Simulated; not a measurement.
Clamped-ion strain scan in TiSi

Level of theory: DFT PBEsol, scalar-relativistic, plane waves, PAW. The runs took a 420 eV cutoff, a Γ-centred 18×18×12 mesh and Gaussian smearing (0.15 eV). No spin polarisation. Energies are free energies at this smearing, counted from the undisturbed cell; pressure is positive in compression.

The undisturbed cell (as given, not relaxed at this level; it stands at -4.3 GPa, and it needn't be the usual structure):

```xyz
2
Lattice="1.8162 -2.1176 0.0000 1.8162 2.1176 0.0000 0.0000 0.0000 3.8039" Properties=species:S:1:pos:R:3 pbc="T T T"
Ti    1.8162    0.0000    0.0000
Si    0.0000    0.0000    1.9020
```

The cell is strained by ε times the Voigt pattern (0, 0, 0, 0, 0, 1) (xx, yy, zz, yz, xz, xy; engineering shear) with fractional coordinates fixed. The cell is metallic on the mesh throughout.

Problem. Over the sampled range (-0.1000 to 0.0875), is the undisturbed cell the lowest point?

Solution. Yes, every other sampled point lies higher.

The scan:

| ε | ΔE (meV/atom) |
| --- | --- |
| -0.1000 | 33.7 |
| -0.0500 | 8.7 |
| 0.0000 | 0.0 |
| 0.0250 | 2.2 |
| 0.0375 | 4.9 |
| 0.0625 | 13.4 |
| 0.0750 | 19.1 |
| 0.0875 | 25.9 |

Time and hardware: 8 of the runs behind this (PBEsol single point; inputs of 2 atoms) took 7.9 to 63 s of wall time each (median 54 s), on one thread of Intel Xeon 6975P-C (Granite Rapids) or Intel Xeon at 2.5 GHz (Skylake/Cascade Lake). The hosts were shared, and the program was a development build.
